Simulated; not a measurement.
BN (P6_3/mmc) from a database structure, relaxed with r2SCAN+rVV10: space group P6_3/mmc (No. 194), hexagonal; a = 2.499 Å, c = 7.004 Å in the conventional setting, 9.47 Å³ an atom. Around B lie 3 N at 1.44 Å; around N lie 3 B at 1.44 Å. One-shot G0W0@PBE on a 9×9×4 mesh (contour deformation, no spin-orbit coupling), from a PBE gap of 3.664 eV over the mesh points (the G0W0 gap is indirect on the mesh); the number N of bands summed and the screening cutoff rise together. The values are computed, spin-unpolarised, and not measurements.

```tsv
N	cutoff (eV)	1000/N	G0W0 gap (eV)
121	120	8.264	5.097
288	220	3.472	5.273
```

Q: Lay a straight line in 1000/N through these rows.

A: The slope is -0.0367 eV per unit of 1000/N and the intercept 5.401 eV.

Q: Predict the gap at N = 523 (300 eV).

A: 5.401 + (-0.0367) × 1.912 = 5.331 eV; the run gives 5.332 eV, +0.001 eV from the line.

Q: With that run's result added, what limit do the last two rows suggest?

A: Their slope is (5.332 − 5.273)/(1.912 − 3.472) = -0.0378, which meets 1/N = 0 at 5.40 eV, against 5.401 eV from the first line. The two lines nearly agree; the k mesh isn't extrapolated.

Run times: 3 timed runs behind this (inputs of 4 atoms) needed 22 to 50 s of wall time each, on one NVIDIA H100 GPU, with 4 threads of AMD EPYC 7R13 (Zen 3). The hosts were shared, and the program was a development build.
